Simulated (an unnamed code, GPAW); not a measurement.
## A script for PbS (GLLB-SC)

These are simulated results from GPAW 26.7.0, not measurements. The cell began as a database structure and was relaxed with r2SCAN+rVV10 in plane waves (unnamed code). All runs are without spin polarisation.

Space group I4/mmm (No. 139), tetragonal; a = 4.198 Å, c = 5.955 Å in the conventional setting, 26.24 Å³ an atom. Pb is surrounded by 6 S at 2.97–2.98 Å; S is surrounded by 6 Pb at 2.97–2.98 Å.

GLLB-SC is a model potential. Its fundamental gap is the Kohn-Sham gap plus a derivative discontinuity, which the script evaluates at the band edges among the listed k points. Its total energy isn't variational and serves nothing here.

The script, run.py:

```python
import json
from ase import Atoms
from gpaw import GPAW, PW, FermiDirac

atoms = Atoms(['Pb', 'Pb', 'Pb', 'Pb', 'S', 'S', 'S', 'S'],
              cell=[[8.39690621, 0.0, 0.0], [0.0, 4.19853781, 0.0], [0.0, 0.0, 5.95490339]],
              scaled_positions=[[0.124837459, 0.75, 0.750160172], [0.624837459, 0.75, 0.749839828], [0.875162541, 0.25, 0.249839828], [0.375162541, 0.25, 0.250160172], [0.875333049, 0.25, 0.750217327], [0.375333049, 0.25, 0.749782673], [0.124666951, 0.75, 0.249782673], [0.624666951, 0.75, 0.250217327]],
              pbc=True)
calc = GPAW(mode=PW(400), xc='GLLBSC', kpts={'size': (2, 4, 4), 'gamma': True},
            occupations=FermiDirac(0.02), maxiter=100, legacy_gpaw=True, txt='gpaw.txt')
atoms.calc = calc
res = {'energy': atoms.get_potential_energy(force_consistent=True)}
res['electrons'] = calc.get_number_of_electrons()
res['k'] = calc.get_ibz_k_points().tolist()
res['levels'] = [calc.get_eigenvalues(kpt=i).tolist() for i in range(len(res['k']))]
points = [[0.0, 0.0, 0.0], [0.5, 0.0, 0.0], [0.5, 0.5, 0.0], [0.0, 0.5, 0.0], [0.0, 0.0, 0.5], [0.5, 0.0, 0.5], [0.5, 0.5, 0.5], [0.0, 0.5, 0.5]]
bands = calc.fixed_density(kpts=points, symmetry='off', nbands=round(res['electrons']) // 2 + 6, convergence={'bands': -2}, txt='bands.txt')
res['points'] = [bands.get_eigenvalues(kpt=i).tolist() for i in range(len(points))]
homo, lumo = bands.get_homo_lumo()
potential = calc.hamiltonian.xc.response.calculate_discontinuity_potential(homo, lumo)
res['discontinuity'] = bands.hamiltonian.xc.response.calculate_discontinuity(potential)
json.dump(res, open('results.json', 'w'))
print('free energy (eV):', round(res['energy'], 5))
```

Command: `python run.py`.

The log gpaw.txt, trimmed of paths, versions and times, then the last line on the terminal. An iter line gives the energy in eV and the logarithms of the changes of orbitals (plane waves alone) and density (c: converged):

```
___ ___ ___ _ _ _
 |   |   |_  | | | |

 | | | | | . | | | |

 |__ |  _|___|_____|  26.7.0
 |___|_|

Input parameters:
  kpts: {gamma: True,
         size: (2, 4, 4)}
  maxiter: 100
  mode: {ecut: 400.0,
         name: pw}
  occupations: {fixmagmom: False,
                name: fermi-dirac,
                width: 0.02}
  xc: GLLBSC

System changes: positions, numbers, cell, pbc, initial_charges, initial_magmoms

Initialize ...

species:
  Pb:
    name:    Lead
    Z:       82.0
    valence: 14
    core:    68
    charge:  0.0  # [|e|]
    compensation charges:
      type: gauss
      rc: 0.38  # [Å]
      lmax: 2
    cutoffs:
      filter: 2.36  # [Å]
      core: 2.43  # [Å]
    projectors
    | kind |    occ | energy [eV] | rcut [Å] |

    |------|--------|-------------|----------|

    |   6s |  2.000 |     -13.011 |    1.259 |

    |   6p |  2.000 |      -4.841 |    1.275 |

    |   5d | 10.000 |     -22.546 |    1.217 |

    |    s |        |      14.200 |    1.259 |

    |    p |        |      22.370 |    1.275 |

    |    d |        |       4.665 |    1.217 |

    Using partial waves for Pb as LCAO basis

  S:
    name:    Sulfur
    Z:       16.0
    valence: 6
    core:    10
    charge:  0.0  # [|e|]
    compensation charges:
      type: gauss
      rc: 0.24  # [Å]
      lmax: 2
    cutoffs:
      filter: 1.77  # [Å]
      core: 1.66  # [Å]
    projectors
    | kind |    occ | energy [eV] | rcut [Å] |

    |------|--------|-------------|----------|

    |   3s |  2.000 |     -20.260 |    0.974 |

    |   3p |  4.000 |     -10.120 |    0.979 |

    |    s |        |       6.952 |    0.974 |

    |    p |        |      17.091 |    0.979 |

    |    d |        |       0.000 |    0.900 |

    Using partial waves for S as LCAO basis

Reference energy: -2311867.161516  # eV

Spin-paired calculation

Convergence criteria:
 Maximum [total energy] change in last 3 cyles: 0.0005 eV / valence electron
 Maximum integral of absolute [dens]ity change: 0.0001 electrons / valence electron
 Maximum integral of absolute [eigenst]ate change: 4e-08 eV^2 / valence electron
 Maximum number of scf [iter]ations: 100
 (Square brackets indicate name in SCF output, whereas a 'c' in
 the SCF output indicates the quantity has converged.)

Symmetries present (total): 2

  ( 1  0  0)  (-1  0  0)
  ( 0  1  0)  ( 0 -1  0)
  ( 0  0  1)  ( 0  0 -1)

32 k-points: 2 x 4 x 4 Monkhorst-Pack grid + [1/4,1/8,1/8]
20 k-points in the irreducible part of the Brillouin zone
       k-points in crystal coordinates                weights
   0:     0.00000000    0.00000000    0.00000000          1/32
   1:     0.00000000    0.00000000    0.25000000          2/32
   2:     0.00000000    0.00000000    0.50000000          1/32
   3:     0.00000000    0.25000000   -0.25000000          2/32
   4:     0.00000000    0.25000000    0.00000000          2/32
   5:     0.00000000    0.25000000    0.25000000          2/32
   6:     0.00000000    0.25000000    0.50000000          2/32
   7:     0.00000000    0.50000000    0.00000000          1/32
   8:     0.00000000    0.50000000    0.25000000          2/32
   9:     0.00000000    0.50000000    0.50000000          1/32
          ...
  19:     0.50000000    0.50000000    0.50000000          1/32

Wave functions: Plane wave expansion
  Cutoff energy: 400.000 eV
  Number of coefficients (min, max): 3798, 3850
  Pulay-stress correction: 0.000000 eV/Ang^3 (de/decut=0.000000)
  Using FFTW library
  ScaLapack parameters: grid=1x1, blocksize=None
  Wavefunction extrapolation:
    Improved wavefunction reuse through dual PAW basis

Occupation numbers: Fermi-Dirac:
  width: 0.0200  # eV

Eigensolver
   Davidson(niter=2)

Densities:
  Coarse grid: 40*20*28 grid
  Fine grid: 80*40*56 grid
  Total Charge: 0.000000

Density mixing:
  Method: separate
  Backend: msr1
  Linear mixing parameter: 0.05
  old densities: 10
  Width of damping distribution: 1.1
  Damping of long wavelength oscillations: 20

Hamiltonian:
  XC and Coulomb potentials evaluated on a 80*40*56 grid
  Using the GLLBSC Exchange-Correlation functional
  External potential:
    NoExternalPotential

XC parameters: GLLBSC functional being used consists of
  -----------------------------------------------------------------------
  | Weight | Module     | Description                                   |

  -----------------------------------------------------------------------
  |  1.000 | SCREENING  | GGA_X_PBE_SOL with 2 nearest neighbor stencil |

  |  1.000 | RESPONSE   | eps=0.0500 eV                                 |

  |  1.000 | XC         | GGA_C_PBE_SOL with 2 nearest neighbor stencil |

  -----------------------------------------------------------------------

Total number of cores used: 1

Number of atoms: 8
Number of atomic orbitals: 52
Number of bands in calculation: 52
Number of valence electrons: 80
Bands to converge: occupied

... initialized

Initializing position-dependent things.

Density initialized from atomic densities
Creating initial wave functions:
  52 bands from LCAO basis set

    .--------------------.
   /|                    |

  / | Pb                 |

 *  |           Pb       |

 |  |     S         S    |

 |  |                    |

 |  | S         S        |

 |  .-----Pb-------------.
 | /                Pb  /
 |/                    /
 *--------------------*
Positions:
   0 Pb     1.048248    3.148903    4.467131    ( 0.0000,  0.0000,  0.0000)
   1 Pb     5.246702    3.148903    4.465224    ( 0.0000,  0.0000,  0.0000)
   2 Pb     7.348658    1.049634    1.487772    ( 0.0000,  0.0000,  0.0000)
   3 Pb     3.150205    1.049634    1.489680    ( 0.0000,  0.0000,  0.0000)
   4 S      7.350090    1.049634    4.467472    ( 0.0000,  0.0000,  0.0000)
   5 S      3.151636    1.049634    4.464883    ( 0.0000,  0.0000,  0.0000)
   6 S      1.046817    3.148903    1.487432    ( 0.0000,  0.0000,  0.0000)
   7 S      5.245270    3.148903    1.490020    ( 0.0000,  0.0000,  0.0000)

Unit cell:
           periodic     x           y           z      points  spacing
  1. axis:    yes    8.396906    0.000000    0.000000    40     0.2099
  2. axis:    yes    0.000000    4.198538    0.000000    20     0.2099
  3. axis:    yes    0.000000    0.000000    5.954903    28     0.2127

  Lengths:   8.396906   4.198538   5.954903
  Angles:   90.000000  90.000000  90.000000

Effective grid spacing dv^(1/3) = 0.2108

iter:   1   -45.034375
iter:   2   -43.016853   -0.68  -1.07
iter:   3   -39.237842   -1.57  -1.11
iter:   4   -38.469235   -2.01  -1.51
iter:   5   -39.006449   -1.82  -1.61
iter:   6   -38.069246   -2.46  -1.62
iter:   7   -38.023653   -3.46  -2.33
iter:   8   -38.023478   -3.83  -2.20
iter:   9   -38.007211c  -4.46  -2.53
iter:  10   -38.024290c  -3.81  -2.60
iter:  11   -38.023874c  -5.30  -3.62
iter:  12   -38.010418c  -6.20  -3.62
iter:  13   -38.017211c  -6.98  -3.74
iter:  14   -38.017964c  -7.63c -4.85c

Converged after 14 iterations.

Energy contributions relative to reference atoms: (reference = -2311867.161516)

Kinetic:       +185.614157
Potential:     -176.600763
External:        +0.000000
XC:             -47.303343
Entropy (-ST):   -0.000000
Local:           +0.271985
SIC:             +0.000000
--------------------------
Free energy:    -38.017964
Extrapolated:   -38.017964

GLLBSC response reference energy: 5.50688 eV (from HOMO)

Showing only first 2 kpts
 Kpt  Band  Eigenvalues  Occupancy
  0    38      4.75377    2.00000
  0    39      4.75527    2.00000
  0    40      7.24488    0.00000
  0    41      7.24634    0.00000

  1    38      4.96895    2.00000
  1    39      4.97011    2.00000
  1    40      6.82533    0.00000
  1    41      6.82763    0.00000

Fermi level: 5.87872

Gap: 0.744 eV
Transition (v -> c):
  (s=0, k=9, n=39, [0.00, 0.50, 0.50]) -> (s=0, k=2, n=40, [0.00, 0.00, 0.50])
Direct/indirect transitions are different
Direct gap: 0.744 eV
Transition at: (s=0, k=2, n=39, [0.00, 0.00, 0.50])

free energy (eV): -38.01796
```

The gap in the log is over the mesh alone; results.json adds the listed points. GLLB-SC gives a gap of 1.06 eV (0.744 eV Kohn-Sham over the listed points plus 0.321 eV discontinuity). On the same cell, plane-wave PBE (unnamed code, 4×6×4 k points and the special points) gives a gap of 0.38 eV and r2SCAN a gap of 0.63 eV; on shared hosts these took about 24 and 57 core-seconds on the 8-atom cell. Spin-orbit coupling, left out in all these runs, can cut or reorder the gap by tenths of an eV, up to about 1 eV with Pb or Bi.

Spin-orbit coupling is left out; in compounds of Pb, Bi, Tl or Hg it can lower a gap by up to about 1 eV, split its edges or invert the bands.
